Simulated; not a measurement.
# Pd (Fm-3m): further runs

The runs below take Pd through elastic constants, band structure, single point, equation of state, with r2SCAN, BPBE, PBE.

All numbers are computed with an electronic-structure code; they aren't measurements. Logs are shortened: lines on timing, memory, paths and dates and some standing lists are left out, and cuts for length are marked.

## 1. The structure

It takes space group Fm-3m (No. 225, cubic). Conventional cell: a = 3.893 Å, b = 3.893 Å, c = 3.893 Å, α = 90.00°, β = 90.00°, γ = 90.00°. Pd (site symmetry m-3m) is surrounded by 12 Pd at 2.75 Å.

## 2. Elastic constants, r2SCAN

Contents of input.yaml:

```yaml
crystal:
  lattice:
    - [0.0, 1.9465, 1.9465]
    - [1.9465, 0.0, 1.9465]
    - [1.9465, 1.9465, 0.0]
  atoms:
    - { symbol: Pd, position: [0.0, 0.0, 0.0] }
hamiltonian:
  xc: r2scan
  pseudopotentials: { kind: paw }
kpoints:
  mp_grid: { grid: [10, 10, 10] }
scf:
  occupations: { method: fermi_dirac, width: 0.05 }
output:
  forces: true
  stress: true
elastic:
  mode: clamped_ion
  stencil: two_point
```

Potentials or basis: built-in PAW.

On the command line:

```console
$ dft run input.yaml --threads 2 --pin off --max-ram 5120MiB --backend cpu --events-out ev --progress --plain --runs-dir out
```

Output:

```text
Warning: RAYON_NUM_THREADS=2 ignored (pool sized by the plan → 2); use --threads N
Engine: dft, aarch64-unknown-linux-gnu
Pseudopotentials: kind: paw
Pseudopotential: Pd, paw, valence charge 18, recommended cutoff 500 eV (meta_gga), Pd.paw
Functional definition: r2SCAN
  parameter k0 = 0.174
  parameter k1 = 0.065
  parameter a1 = 4.9479
  exchange = r2scan_x(k0 = k0, k1 = k1, a1 = a1)
  correlation = r2scan_c
Crystal: 1 atoms, lattice volume = 14.750 Å³
Basis set: ecut = 500 eV, 339 PW (Γ), exchange–correlation on 96×96×96 points (64 copies of the dense FFT grid, shifted against one another)
Bands: 13, of which v1, the nominal top of the filled ones, is band 9 counted from 1 (8 counted from 0)
Symmetry: 48 space group operations
Space group: Fm-3m (ITA 225), of the structure as read, at distance tolerance 2.5e-5 Å
k-points: 47 of 1000
Non-local potential: Pd, projectors of the file, l = 0: 2, l = 1: 2, l = 2: 2, l = 3: 1
PAW form: soft (Blöchl's): semilocal exchange-correlation on the pseudo side does not see the compensation charge
PAW frozen core: Pd, regenerated for the run's functional (the file was generated under x = pbe(κ = 0.804, μ = 0.2195149727645171), c = pbe(β = 0.06672455060314922))
PAW one-centre angular grid: Pd, 590 points (default); XC on 160 Gauss nodes
Initial density: superposition of atomic densities (neutral atoms: chi_scale 0, normalization atom), corrected by the library's trained network
Initial wavefunctions: pseudopotential atomic-orbital guess
Functional: x = r2scan, c = r2scan; τ floored in thin density (d = 2e-4 eV/Å³)
SCF iter   1: F=—  HF=-6985.751011 eV  |F-HF|=—  |Δ(HF+E_count)|=         —  Δρ=2.15e-2  dr2=5.11e-2  dr2_τ=9.56e-3  ethr=1.77e-3  ⟨swp⟩=5.7  Hψ=3562  notcnv=0
preconditioner: auto → none  [metal: Δε(μ)=0.023 eV  Ē_g=14.960 eV  σ=0.050 eV  W_gap=0.12  n_scr=8 (ndim 8)  ℏωp=30.6 eV  f_vac=0.000  D(μ)=1.75/eV (n_scr^D=26)  sad-step TF]
SCF iter   2: F=—  HF=-6985.756253 eV  |F-HF|=—  |Δ(HF+E_count)|=   5.24e-3  Δρ=9.06e-3  dr2=4.09e-3  dr2_τ=1.18e-3  ethr=2.84e-4  ⟨swp⟩=2.0  Hψ=1161  notcnv=0
SCF iter   3: F=—  HF=-6985.757982 eV  |F-HF|=—  |Δ(HF+E_count)|=   1.73e-3  Δρ=4.50e-3  dr2=2.60e-3  dr2_τ=1.28e-4  ethr=2.27e-5  ⟨swp⟩=2.2  Hψ=1015  notcnv=0
SCF iter   4: F=—  HF=-6985.757640 eV  |F-HF|=—  |Δ(HF+E_count)|=   3.41e-4  Δρ=9.86e-4  dr2=1.48e-4  dr2_τ=3.73e-6  ethr=1.45e-5  ⟨swp⟩=2.1  Hψ=816  notcnv=0
SCF iter   5: F=—  HF=-6985.757656 eV  |F-HF|=—  |Δ(HF+E_count)|=   1.60e-5  Δρ=3.69e-4  dr2=1.67e-5  dr2_τ=8.88e-7  ethr=8.23e-7  ⟨swp⟩=2.2  Hψ=915  notcnv=0
SCF iter   6: F=—  HF=-6985.757663 eV  |F-HF|=—  |Δ(HF+E_count)|=   6.81e-6  Δρ=1.50e-4  dr2=2.93e-6  dr2_τ=1.07e-7  ethr=9.30e-8  ⟨swp⟩=1.1  Hψ=636  notcnv=0
SCF iter   7: F=—  HF=-6985.757659 eV  |F-HF|=—  |Δ(HF+E_count)|=   4.11e-6  Δρ=4.11e-5  dr2=2.33e-7  dr2_τ=6.51e-9  ethr=1.63e-8  ⟨swp⟩=2.0  Hψ=866  notcnv=0
SCF iter   8: F=—  HF=-6985.757656 eV  |F-HF|=—  |Δ(HF+E_count)|=   3.14e-6  Δρ=1.11e-5  dr2=1.62e-8  dr2_τ=5.54e-10  ethr=1.29e-9  ⟨swp⟩=2.3  Hψ=898  notcnv=0
SCF iter   9: F=—  HF=-6985.757656 eV  |F-HF|=—  |Δ(HF+E_count)|=   2.94e-9  Δρ=7.52e-7  dr2=8.20e-11  dr2_τ=2.95e-12  ethr=9.02e-11  ⟨swp⟩=2.1  Hψ=874  notcnv=0
SCF iter  10: F=—  HF=-6985.757656 eV  |F-HF|=—  |Δ(HF+E_count)|=  5.46e-12  Δρ=1.13e-7  dr2=1.48e-12  dr2_τ=2.05e-13  ethr=4.56e-13 (applied; sched 1.00e-12)  ⟨swp⟩=2.3  Hψ=911  notcnv=0
SCF iter  11: F=-6985.757656 eV  HF=-6985.757656 eV  |F-HF|=1.82e-12  |Δ(HF+E_count)|=  1.82e-12  Δρ=4.76e-9  dr2=1.61e-15  dr2_τ=1.38e-15  ethr=1.00e-12  ⟨swp⟩=4.0  Hψ=1919  notcnv=0
SCF 1 converged in 11 iterations: F = -6985.757656 eV  dr2 = 1.61e-15
[... 62 lines left out ...]
--- Per-component energies (eV) ---
  E_band       = -154.365558
  E_kinetic    = 515.558499
  E_local      = -1753.117302  (includes V_loc(G=0)·N_el)
  E_nonlocal   = 217.696043
  E_hartree    = 714.387743
  E_xc         = -160.382665
  E_vxc        = -232.592301  (∫ρ·V_xc dr)
  E_paw        = -3772.117262  (= ΣΔE_a)
  E_vpaw       = -347.776205  (= ΣTr[D̂ρ^β])
  E_aug_tail   = 0.000110  (compensation charges beyond the density's cutoff)
  E_vtau       = 17.090112  (kinetic-family band-sum trace: ∫τ·v_τ [+ j·A + Jᵃ·Aᵃ] dr)
  E_ewald      = -2747.316447
  E_core_change = -0.452087  (= ΣΔE_core)
  E_smearing   = -0.014290  (= −TS)
  E_closure    = -0.000000  (closes the sum)
  Σ components = -6985.757656   (vs F -6985.757656, Δ=0.00e0)
--- Forces (eV/Å), atoms counted from 1 ---
  atom   1  Pd     0.00000000     0.00000000    -0.00000000
  max |Σ_I F_I| component: 3.16e-30 eV/Å
--- Stress (GPa, compression-positive) ---
        1.983876      -0.000000      -0.000000
        0.000000       1.983876       0.000000
       -0.000000      -0.000000       1.983876
  P = ⅓ Tr σ = 1.9839 GPa (19.839 kbar)
--- Band table (eV; the first three rows and the last of 47) ---
  k-point 0: bands = ["-66.8417", "-31.5022", "-31.5022", "-31.5022", "12.4617", "16.6861", "16.6861", "16.6861", "18.2916", "18.2916", "37.3611", "42.2818", "42.2818"]
  k-point 1: bands = ["-66.8362", "-31.5444", "-31.5082", "-31.5082", "12.8325", "16.5668", "16.8075", "16.8075", "18.2397", "18.2397", "37.7133", "40.3525", "42.7091"]
  k-point 2: bands = ["-66.8217", "-31.6538", "-31.5238", "-31.5238", "13.7481", "16.4750", "16.9866", "16.9866", "18.2832", "18.2832", "36.5977", "38.6582", "43.7508"]
  k-point 46: bands = ["-66.7643", "-31.8271", "-31.7506", "-31.6673", "15.0284", "15.5120", "16.9010", "18.3717", "19.9070", "27.6212", "30.3885", "30.6026", "31.9395"]
--- Elastic constants: 2 strain directions × 2 members + reference (group order 48) ---
  dense FFT box of the reference and of every strained cell: 24×24×24
  strains applied: 11, 23; error gains: componentwise 1.00 (the most a stress slope's error grows in a printed constant), spectral 1.73 (1 for all six strains in a standard setting)
  C = ∂σ_k/∂η_j (tension-positive GPa; Voigt order 11 22 33 23 13 12):
       233.567    176.570    176.570      0.000      0.000     -0.000
       176.570    233.567    176.570      0.000     -0.000      0.000
       176.570    176.570    233.567      0.000      0.000      0.000
         0.000      0.000      0.000     72.880      0.000     -0.000
         0.000      0.000     -0.000     -0.000     72.880      0.000
         0.000     -0.000     -0.000     -0.000      0.000     72.880
  reference stress σ⁰ (GPa):     -1.984     -1.984     -1.984      0.000     -0.000      0.000
  C* (energy form; C + prestress term) asymmetry max|C*_kj − C*_jk| = 2.842e-14 GPa — a small one proves nothing (zero by symmetry where the batch's group is 432, −43m or m−3m); a large one is finite-difference/SCF noise where every solve meets its electron count
  moduli (Voigt/Reuss/Hill, GPa): K = 195.57/195.57/195.57   G = 55.13/44.91/50.02   E = 138.26   ν = 0.382
  mechanically stable: yes (min eigenvalue of sym C = 57.00 GPa)
  strain η (Voigt 11):  stress-route row diagonal C_11 = 233.57 GPa, energy-path curvature d²(F+E_count+ΔE)/dδ²/Ω₀ = 233.48 GPa
         δ    σ_11 (GPa)             F (eV)   n_scf  n_hpsi   n_pw
    -2.000e-3      -2.4540       -6985.7572529      10   29919    388
     2.000e-3      -1.5197       -6985.7579668       7   24642    388
  strain η (Voigt 23):  stress-route row diagonal C_44 = 72.88 GPa, energy-path curvature d²(F+E_count+ΔE)/dδ²/Ω₀ = 73.85 GPa
         δ    σ_23 (GPa)             F (eV)   n_scf  n_hpsi   n_pw
    -2.000e-3      -0.1458       -6985.7576370       8   42839    388
     2.000e-3       0.1458       -6985.7576370       6   37281    388
```

elastic.tsv:

```text
[... 16 lines left out ...]
6	5.6113860159e-38	-4.1499403613e-69	-4.1499403613e-69	-2.5243548967e-29	2.5243548967e-29	7.2879671066e1	5.6113860159e-38	-4.1499403613e-69	-4.1499403613e-69	-2.5243548967e-29	2.5243548967e-29	7.2879671066e1	2.0076771384e-38	3.7980786191e-65	-1.5407439555e-33	3.5091316856e-52	3.0814879110e-33	-5.1286017041e-4
```

Run time: 11 s. Hardware: 2 threads of Arm Neoverse V1, shared host; peak memory 0.37 GiB.

What came out:

```yaml
Free_energy: -6985.7577 eV
Pressure: 2.0 GPa
Band_gap_on_the_k_mesh: none (metal or under the smearing width)
Elastic_constants_C11_C12_C44: 234, 177, 73 GPa
Voigt_bulk_modulus: 196 GPa
```

Elastic tensor in Voigt notation (GPa, in the Cartesian axes of the cell as first typed):
```
234 177 177   0   0   0
177 234 177   0   0   0
177 177 234   0   0   0
  0   0   0  73   0   0
  0   0   0   0  73   0
  0   0   0   0   0  73
```

Caveat: elastic constants of metals need much finer meshes, so these are rough; the PAW data sets come from PBE, with cores solved anew for the run's functional, which leaves a small shift of forces and pressure.

## 3. Band structure, BPBE

Contents of input.yaml:

```yaml
crystal:
  lattice:
    - [0.0, 1.9465, 1.9465]
    - [1.9465, 0.0, 1.9465]
    - [1.9465, 1.9465, 0.0]
  atoms:
    - { symbol: Pd, position: [0.0, 0.0, 0.0] }
hamiltonian:
  xc: { exchange: b88, correlation: pbe }
  pseudopotentials: { kind: paw }
kpoints:
  mp_grid: { grid: [12, 12, 12] }
  band_path:
    path:
      - [[0.0, 0.0, 0.0], [0.5, 0.0, 0.5], [0.5, 0.25, 0.75], [0.375, 0.375, 0.75], [0.0, 0.0, 0.0], [0.5, 0.5, 0.5], [0.625, 0.25, 0.625], [0.5, 0.25, 0.75], [0.5, 0.5, 0.5], [0.375, 0.375, 0.75]]
      - [[0.625, 0.25, 0.625], [0.5, 0.0, 0.5]]
    npoints: 14
scf:
  occupations: { method: fermi_dirac, width: 0.05 }
  n_extra_bands: 6
output:
  forces: true
  stress: true
  eigenvalues: true
  fatbands: false
```

Potentials or basis: built-in PAW.

On the command line:

```console
$ dft run input.yaml --threads 2 --pin off --max-ram 5120MiB --backend cpu --events-out ev --progress --plain --runs-dir out
```

Output:

```text
Warning: RAYON_NUM_THREADS=2 ignored (pool sized by the plan → 2); use --threads N
scf.n_extra_bands = 6 over 9 filled bands (N_el = 18.0): the run solves 15 bands
[... 2 set-up lines as earlier in the session ...]
Pseudopotential: Pd, paw, valence charge 18, recommended cutoff 420 eV (normal), Pd.paw
Functional definition: unnamed
  exchange = b88_x
  correlation = pbe_c
Crystal: 1 atoms, lattice volume = 14.750 Å³
Basis set: ecut = 420 eV, 283 PW (Γ), exchange–correlation on 40×40×40 points (8 copies of the dense FFT grid, shifted against one another)
Bands: 15, of which v1, the nominal top of the filled ones, is band 9 counted from 1 (8 counted from 0)
[... 2 set-up lines as earlier in the session ...]
k-points: 72 of 1728
[... 2 set-up lines as earlier in the session ...]
PAW frozen core: Pd, regenerated for the run's functional, and the local potential with it (the file was generated under x = pbe(κ = 0.804, μ = 0.2195149727645171), c = pbe(β = 0.06672455060314922))
PAW one-centre angular grid: Pd, 590 points (default); XC on 64 Gauss nodes
[... 2 set-up lines as earlier in the session ...]
Functional: x = b88, c = pbe(β = 0.06672455060314922)
SCF iter   1: F=—  HF=-6990.538043 eV  |F-HF|=—  |Δ(HF+E_count)|=         —  Δρ=5.95e-3  dr2=3.29e-3  ethr=1.77e-3  ⟨swp⟩=5.6  Hψ=6003  notcnv=0  defer=2
preconditioner: auto → none  [metal: Δε(μ)=0.006 eV  Ē_g=18.367 eV  σ=0.050 eV  W_gap=0.03  n_scr=8 (ndim 8)  ℏωp=30.6 eV  f_vac=0.000  D(μ)=2.46/eV (n_scr^D=50)  sad-step TF]
SCF iter   2: F=—  HF=-6990.537420 eV  |F-HF|=—  |Δ(HF+E_count)|=   6.23e-4  Δρ=2.43e-3  dr2=2.90e-4  ethr=1.83e-5  ⟨swp⟩=1.3  Hψ=1710  notcnv=0  defer=54
SCF iter   3: F=—  HF=-6990.537506 eV  |F-HF|=—  |Δ(HF+E_count)|=   8.63e-5  Δρ=7.27e-4  dr2=2.58e-5  ethr=1.61e-6  ⟨swp⟩=1.0  Hψ=1001  notcnv=0  defer=54
SCF iter   4: F=—  HF=-6990.537521 eV  |F-HF|=—  |Δ(HF+E_count)|=   1.49e-5  Δρ=6.13e-5  dr2=3.11e-7  ethr=1.43e-7  ⟨swp⟩=2.4  Hψ=1357  notcnv=0  defer=54
iter 5 did not close the SCF: its close was put off for the readings that it lacked (scf_convergence_deferred on its scf_iter line)
SCF iter   5: F=-6990.537521 eV  HF=-6990.537521 eV  |F-HF|=6.37e-11  |Δ(HF+E_count)|=   2.73e-8  Δρ=3.32e-6  dr2=3.84e-10  ethr=1.73e-9  ⟨swp⟩=2.7  Hψ=1634  notcnv=0  defer=54
SCF iter   6: F=-6990.537521 eV  HF=-6990.537521 eV  |F-HF|=9.09e-13  |Δ(HF+E_count)|=    0.00e0  Δρ=4.10e-7  dr2=9.47e-12  ethr=2.14e-12  ⟨swp⟩=4.3  Hψ=3996  notcnv=0
SCF 1 converged in 6 iterations: F = -6990.537521 eV  dr2 = 9.47e-12
NSCF: frozen V_eff on 142 k-points
SCF converged after 6 iterations
Free energy (F): -6990.537521 eV
Harris-Foulkes:  -6990.537521 eV  (|F-HF|=9.09e-13)
Internal energy: -6990.517999 eV  (E = F + TS)
E sigma→0 (E₀):  -6990.527760 eV
Entropy (-TS):   -0.019522 eV (-19.522 meV/atom)
Fermi energy:    19.733913 eV
--- Per-component energies (eV) ---
  E_band       = -137.597355
  E_kinetic    = 514.030354
  E_local      = -1749.729193  (includes V_loc(G=0)·N_el)
  E_nonlocal   = 217.763966
  E_hartree    = 711.612245
  E_xc         = -169.404634
  E_vxc        = -212.462387  (∫ρ·V_xc dr)
  E_paw        = -3767.461686  (= ΣΔE_a)
  E_vpaw       = -330.424819  (= ΣTr[D̂ρ^β])
  E_aug_tail   = 0.000235  (compensation charges beyond the density's cutoff)
  E_ewald      = -2747.316447
  E_core_change = -0.012840  (= ΣΔE_core)
  E_smearing   = -0.019522  (= −TS)
  E_closure    = 0.000000  (closes the sum)
  Σ components = -6990.537521   (vs F -6990.537521, Δ=0.00e0)
--- Forces (eV/Å), atoms counted from 1 ---
  atom   1  Pd     0.00000000     0.00000000    -0.00000000
  max |Σ_I F_I| component: 6.78e-32 eV/Å
--- Stress (GPa, compression-positive) ---
        6.578007      -0.000000      -0.000000
        0.000000       6.578007       0.000000
        0.000000      -0.000000       6.578007
  P = ⅓ Tr σ = 6.5780 GPa (65.780 kbar)
--- Band table (eV; the first three rows and the last of 72) ---
  k-point 0: bands = ["-64.3870", "-29.8834", "-29.8834", "-29.8834", "12.6222", "16.9083", "16.9083", "16.9083", "18.5201", "18.5201", "36.8290", "41.5072", "41.5072", "41.5072", "47.0543"]
  k-point 1: bands = ["-64.3833", "-29.9115", "-29.8874", "-29.8874", "12.8732", "16.8230", "16.9933", "16.9933", "18.4813", "18.4813", "37.0799", "40.0883", "41.7967", "41.7967", "47.7104"]
  k-point 2: bands = ["-64.3734", "-29.9878", "-29.8982", "-29.8982", "13.5520", "16.6771", "17.1652", "17.1652", "18.4560", "18.4560", "36.9455", "38.1370", "42.5608", "42.5608", "45.9697"]
  k-point 71: bands = ["-64.3144", "-30.1558", "-30.1558", "-30.0406", "15.4327", "16.3720", "16.3720", "18.4258", "20.0460", "28.6786", "28.6786", "30.0826", "31.4008", "45.1946", "45.1946"]
```

bands.tsv:

```text
# k_distance	band_0	band_1	band_2	band_3	band_4	band_5	band_6	band_7	band_8	band_9	band_10	band_11	band_12	band_13	band_14
# fermi_ev = 19.733913
# lock_threshold_ev = 1e-6
[... 155 lines left out ...]
10.197357	-84.048429	-50.000748	-49.780369	-49.768630	-5.290008	-5.011342	-0.132354	-0.071375	0.271357	3.892391	10.724994	12.545333	13.448359	21.464720	22.359623
10.238115	-84.048424	-50.003284	-49.776502	-49.769849	-5.322673	-5.044449	-0.090742	0.081607	0.288213	3.685181	10.741856	12.816707	13.341705	21.514977	22.020710
10.278874	-84.048424	-50.005107	-49.773699	-49.770729	-5.346935	-5.067567	-0.060416	0.203166	0.300260	3.524820	10.752820	13.025291	13.264594	21.543672	21.772241
10.319633	-84.048425	-50.006205	-49.772003	-49.771258	-5.361873	-5.081216	-0.041972	0.282314	0.307505	3.422348	10.759065	13.157145	13.217944	21.528241	21.649419
10.360392	-84.048426	-50.006571	-49.771434	-49.771434	-5.366916	-5.085729	-0.035777	0.309926	0.309926	3.386981	10.761135	13.202436	13.202436	21.499083	21.631339
```

It took 1.2 s on 2 threads of Arm Neoverse V1, shared host; peak memory 0.26 GiB.

What came out:

| Item | Value |
| --- | --- |
| Free energy | -6990.5375 eV |
| Pressure | 6.6 GPa |
| Band gap on the k mesh | none (metal or under the smearing width) |

Levels at the corners of the path, in eV from the Fermi level:
```
point  band 5  band 6  band 7  band 8  band 9  band 10  band 11  band 12  band 13  band 14
    Γ   -7.11   -2.83   -2.83   -2.83   -1.21    -1.21    17.10    21.77    21.77    21.77
    X   -5.37   -5.09   -0.04    0.31    0.31     3.39    10.76    13.20    13.20    21.50
    W   -4.30   -3.36   -3.36   -1.31    0.31     8.94     8.94    10.35    11.67    25.46
    K   -4.71   -4.13   -1.95   -0.94   -0.14     7.16     8.11    10.84    15.90    20.35
    Γ   -7.11   -2.83   -2.83   -2.83   -1.21    -1.21    17.10    21.77    21.77    21.77
    L   -5.28   -2.87   -2.87   -0.01   -0.01     1.06     7.32    16.50    20.95    20.95
    U   -4.71   -4.13   -1.95   -0.94   -0.14     7.16     8.11    10.84    15.90    20.35
    W   -4.30   -3.36   -3.36   -1.31    0.31     8.94     8.94    10.35    11.67    25.46
    L   -5.28   -2.87   -2.87   -0.01   -0.01     1.06     7.32    16.50    20.95    20.95
    K   -4.71   -4.13   -1.95   -0.94   -0.14     7.16     8.11    10.84    15.90    20.35
    U   -4.71   -4.13   -1.95   -0.94   -0.14     7.16     8.11    10.84    15.90    20.35
    X   -5.37   -5.09   -0.04    0.31    0.31     3.39    10.76    13.20    13.20    21.50
```

Caveat: the PAW data sets come from PBE, with cores solved anew for the run's functional, which leaves a small shift of forces and pressure.

(Part 1 of 2 ends here.)
